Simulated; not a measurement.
**Pressure against volume in PdPt**

The cell was found from a structure generator's guess, not taken from experiment.

Method: DFT PBE, scalar-relativistic, plane waves, PAW. Cutoff 420 eV, Γ-centred 24×24×12 mesh (2-atom cell), Gaussian smearing of 0.10 eV, no spin polarisation.

```
Pd Pt
1.0
     2.76048    0.00000    0.00000
    -1.38024    2.39064    0.00000
     0.00000    0.00000    4.70347
Pd Pt
1 1
Direct
  0.00000 0.00000 0.00000
  0.66667 0.33333 0.50000
```

The cell was set to several volumes, with shape and atoms relaxed at each where symmetry leaves them free. Pressure is positive in compression, and energies count from the lowest row. No row has a gap on its mesh.

```
row  V (Å³/atom)  P (GPa)  ΔE (meV/atom)
  1       13.657    37.05          186.9
  2       14.123    24.95           97.6
  3       14.589        ?              ?
  4       15.054     6.75            9.3
  5       15.520    -0.01            0.0
  6       15.985    -5.56            8.5
  7       16.451   -10.11           31.7
  8       17.072   -14.89           80.8
```

Question: Find B = −V·ΔP/ΔV from rows 4 and 6 and from rows 1 and 2, and from the two its slope B′ and its value B0 at zero pressure.

Answer: Rows 4 and 6 give −(15.054 + 15.985)/2 × (-5.56 − (6.75))/(15.985 − 15.054) = 205.2 GPa at a mean pressure of 0.60 GPa. Rows 1 and 2 give −(13.657 + 14.123)/2 × (24.95 − (37.05))/(14.123 − 13.657) = 360.7 GPa at a mean pressure of 31.00 GPa. So B′ = (360.7 − 205.2)/(31.00 − (0.60)) = 5.12 and B0 = 205.2 − 5.12 × (0.60) = 202.1 GPa. A third-order Birch–Murnaghan fit to all the energies gives B0 = 204.1 GPa and B′ = 5.5.

Question: Estimate the pressure and energy of row 3.

Answer: From row 5, V0 = 15.520 × (1 + (-0.01)/202.1) = 15.519 Å³/atom. Murnaghan's form P = (B0/B′)·[(V0/V)^B′ − 1] gives (202.1/5.12) × [(15.519/14.589)^5.12 − 1] = 14.69 GPa; the computed pressure is 14.97 GPa, so the estimate is off by -0.28 GPa. The work of compression from row 4, with the mean of the two pressures, gives ΔE = 9.3 + (14.69 + 6.75)/2 × (15.054 − 14.589)/160.2 × 1000 = 40.4 meV/atom (1 eV/Å³ = 160.2 GPa); the computed value is 40.3 meV/atom.

These runs have no spin–orbit coupling, which can matter for Pt. All volumes keep the k mesh of the relaxed cell. A later test with randomly moved atoms came back to the same energy, though modes that don't fit the test's cell weren't probed. Another cell of PdPt relaxed alike, in R-3m (a Materials Project cell), lies 44 meV/atom lower, so this cell isn't the stable form at this level.

Wall-clock times with 2 atoms in the input, where recorded: PBE fixed-volume relaxation (7 runs), 33 to 46 s each; PBE cell relaxation (2 runs), 67 s to 2.3 min each. They ran on one thread of Intel Xeon 6975P-C (Granite Rapids). Launch command: `dft run input.yaml --threads 1 --pin off --max-ram 2560MiB --backend cpu --events-out ev --progress --plain --runs-dir out`. This isn't a like-for-like benchmark. The hosts were shared with other jobs. The program was a development build.
